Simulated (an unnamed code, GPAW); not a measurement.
This is a calculation of Cu3Ge for the unnamed code. Atoms were shifted at random by some hundredths of an Å from the given cell, which wasn't relaxed again for these runs. The cell comes from a database or a generator and needn't be the stable form of this composition.

The input input.yaml:

```yaml
crystal:
  lattice:
    - [2.7283738311, 0.0, 0.0]
    - [-1.3641869156, 2.3628410488, 0.0]
    - [0.0, 0.0, 8.269485]
  atoms:
    - { symbol: Ge, position: [-0.000268, -0.000662, 0.00477] }
    - { symbol: Cu, position: [0.672921, 0.333166, 0.259225] }
    - { symbol: Cu, position: [0.651429, 0.311946, 0.73622] }
    - { symbol: Cu, position: [-0.00773, 0.004992, 0.504419] }
kpoints:
  mp_grid: { grid: [11, 11, 4] }
scf:
  occupations: { method: fermi_dirac, width: 0.05 }
hamiltonian:
  xc: pbesol
  pseudopotentials: { kind: all_electron, lapw: { basis_error: 0.001 } }
output:
  forces: true
  stress: true
  eigenvalues: true
  populations: true
```

Potentials or basis: all-electron LAPW, scalar-relativistic.

Run with:

```console
$ dft run input.yaml --threads 2 --pin off --max-ram 8192MiB --backend cpu --events-out ev --progress --plain --runs-dir out
```

Problem. What does the same run look like in GPAW 26.7.0 (ASE script)? Potentials or basis there: PAW data sets generated for this functional, cutoff 600 eV.

Solution. As run (cutoffs and basis follow the program's own potentials, and thresholds, step limits or extra output files can differ):

run.py

```python
from ase import Atoms
from ase.dft.bandgap import bandgap
from ase.io import write
from ase.units import GPa
from gpaw import GPAW, PW, setup_paths

setup_paths.insert(0, '.')

atoms = Atoms(['Ge', 'Cu', 'Cu', 'Cu'],
              cell=[[2.7283738311, 0.0, 0.0],
                    [-1.3641869156, 2.3628410488, 0.0],
                    [0.0, 0.0, 8.269485]],
              scaled_positions=[[-0.000268, -0.000662, 0.00477],
                                [0.672921, 0.333166, 0.259225],
                                [0.651429, 0.311946, 0.73622],
                                [-0.00773, 0.004992, 0.504419]],
              pbc=True)

calc = GPAW(mode=PW(600),
            xc='PBEsol',
            kpts={'size': (11, 11, 4), 'gamma': True},
            occupations={'name': 'fermi-dirac', 'width': 0.05},
            nbands=36,
            convergence={'density': 1e-05, 'energy': 1e-05},
            maxiter=150,
            txt='gpaw.txt')
atoms.calc = calc
energy = atoms.get_potential_energy()
forces = atoms.get_forces()
stress = atoms.get_stress()
calc.write('gs.gpw')
write('result.traj', atoms)
print(f'Energy: {energy:.6f} eV')
print('Forces (eV/A):')
print(forces.round(4))
print('Stress (GPa):', (stress / GPa).round(3))
print('Fermi level:', round(calc.get_fermi_level(), 4), 'eV')
print(f'Gap: {bandgap(calc)[0]:.4f} eV, direct: {bandgap(calc, direct=True)[0]:.4f} eV')
```

Potentials or basis: PAW data sets generated in the run's folder for this functional, pw.

Launch:

```console
$ gpaw-setup -f PBEsol Cu Ge
$ OMP_NUM_THREADS=1 python run.py
```

Both were run:

|  | unnamed code | GPAW |
| --- | --- | --- |
| Pressure | -5.0 GPa | -3.9 GPa |
| Largest force | 0.460 eV/Å | 0.504 eV/Å |

Where the unnamed code's input types no cutoff or centring, it takes its own default and a Γ-centred mesh.

Pressure is positive in compression.

Wall times with 4 atoms in the input: PBEsol single point in the unnamed code, 4.4 min on 2 threads of Arm Neoverse V2. The times give a sense of scale. The hosts were shared, so the times are rough. The unnamed code was a development build.
